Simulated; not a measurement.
ZrB:

```
Zr B
1.0
     0.00000    2.32500    2.32500
     2.32500    0.00000    2.32500
     2.32500    2.32500    0.00000
Zr B
1 1
Direct
  0.00000 0.00000 0.00000
  0.50000 0.50000 0.50000
```

Base run:

| Item | Value |
| --- | --- |
| Program | unnamed code |
| Functional | LDA |
| Potentials or basis | all-electron LAPW, scalar-relativistic |
| Cutoff | 245 eV (chosen from the basis error) |
| Basis error allowed | 0.001 eV/atom |
| k mesh | 10 × 10 × 10 |
| Occupations | fermi-dirac, width 0.05 eV |
| Spin | no spin polarisation |
| Hubbard terms | Zr d U = 6 eV |

Its results: band gap on the k mesh none (metal or under the smearing width); pressure 36.3 GPa.

Q: The run is repeated on the same cell with these changes: hubbard terms from Zr d U = 6 eV to Zr d U = 2 eV. What comes out?

A: Band gap on the k mesh none (metal or under the smearing width); pressure 28.2 GPa.

Caveats: the pressure on the cell as given is tens of GPa; U is the effective U less J, on atomic orbitals that reach past the spheres; U without spin polarisation on a metal has little footing; the U is typed as a test and isn't derived for this compound.

Of two timed runs behind this (LDA+U single point; inputs of 2 atoms), the shorter took 8.8 s of wall time and the longer 9.3 s, on one thread of Arm Neoverse V1. Launch command: `dft run input.yaml --threads 1 --pin off --max-ram 3072MiB --backend cpu --events-out ev --progress --plain --runs-dir out`. The hosts were shared with other jobs. The program was a development build.
